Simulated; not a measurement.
**ZrCo3B2: further runs on the relaxed cell**

One table from this session's results is given with a row withheld; the runs are named, their logs left out.

Computed with an electronic-structure code (DFT PBEsol, scalar-relativistic, plane waves, PAW, unless a step's input says otherwise).

## The structure to begin with

The structure is hexagonal, space group P6/mmm (No. 191). The conventional cell has a = 4.795 Å, b = 4.795 Å, c = 3.022 Å, α = 90.00°, β = 90.00°, γ = 120.00°. Around Zr (site symmetry 6/mmm) lie 6 B at 2.77 Å and 12 Co at 2.83 Å and 2 Zr at 3.02 Å. Around Co (site symmetry mmm) lie 4 B at 2.05 Å. Around B (site symmetry -6m2) lie 6 Co at 2.05 Å and 3 Zr at 2.77 Å.

Coordinates:

```
CELL_PARAMETERS angstrom
4.79494 0.00000 0.00000
-2.39747 4.15254 0.00000
0.00000 0.00000 3.02242
ATOMIC_POSITIONS crystal
Zr 0.00000 0.00000 0.00000
Co 0.50000 0.00000 0.50000
Co 0.50000 0.50000 0.50000
Co 0.00000 0.50000 0.50000
B 0.33333 0.66667 0.00000
B 0.66667 0.33333 0.00000
```

This cell was relaxed beforehand with the same method: volume 10.03 Å³/atom, gap on the mesh none (metal).

The first run:

input.yaml

```yaml
crystal:
  lattice:
    - [4.7465066462, 0.0, 0.0]
    - [-2.3732533231, 4.1105953348, 0.0]
    - [0.0, 0.0, 2.9918933017]
  atoms:
    - { symbol: Zr, position: [0.0, 0.0, 0.0] }
    - { symbol: Co, position: [0.5, 0.0, 0.5] }
    - { symbol: Co, position: [0.5, 0.5, 0.5] }
    - { symbol: Co, position: [0.0, 0.5, 0.5] }
    - { symbol: B, position: [0.3333333333, 0.6666666667, 0.0] }
    - { symbol: B, position: [0.6666666667, 0.3333333333, 0.0] }
basis:
  ecutwfc: 420
kpoints:
  mp_grid: { grid: [12, 12, 12] }
hamiltonian:
  xc: pbesol
scf:
  occupations: { method: gaussian, width: 0.1 }
output:
  forces: true
  stress: true
  eigenvalues: true
relax:
  adjacent_minimum: "off"
  f_tol: 0.01
  max_steps: 30
  cell: { stress_tol: 0.1, fix: [volume] }
```

Run with:

```
dft run input.yaml --threads 1 --pin off --max-ram 2560MiB --backend cpu --events-out ev --progress --plain --runs-dir out
```

Among the steps run: Point at V/V0 = 0.97; Volume × 1.03; Point at V/V0 = 0.94; Volume × 1.06.

One table of the session follows, with a row left open; its other results are not shown here.

It belongs to the step «Energy against volume». 

```
volume (Å³/atom)  energy above the lowest point (meV/atom)  pressure (GPa)
           9.428                                      33.6           18.84
           9.729                                       7.9            8.70
          10.030                                       0.0            0.02
          10.331                                         ?               ?
          10.632                                      27.2          -13.76
```

Q: Estimate the row for volume (Å³/atom) = 10.331 from the others.

Worked estimate for «energy above the lowest point (meV/atom)». A straight line through the neighbours (10.030, 0.0) and (10.632, 27.2) gives 0.0 + (27.2 − 0.0) × (10.331 − 10.030) / (10.632 − 10.030) = 13.6; a parabola fitted to 3 rows on both sides gives 6.4.

**Answer.** energy above the lowest point (meV/atom): 7.2; pressure (GPa): -7.41. In «energy above the lowest point (meV/atom)» the line misses by +6.4 and the parabola by -0.8.

Caveats from the session: The final runs have no spin polarisation, so a magnetic state may lie lower.

Wall-clock times with 6 atoms in the input, where recorded: PBEsol fixed-volume relaxation (4 runs), 53 to 86 s each; PBEsol cell relaxation, 2.1 min. They ran on one thread of Arm Neoverse V1. The times give a sense of scale, and aren't a controlled comparison. The hosts were shared, and the program was a development build.
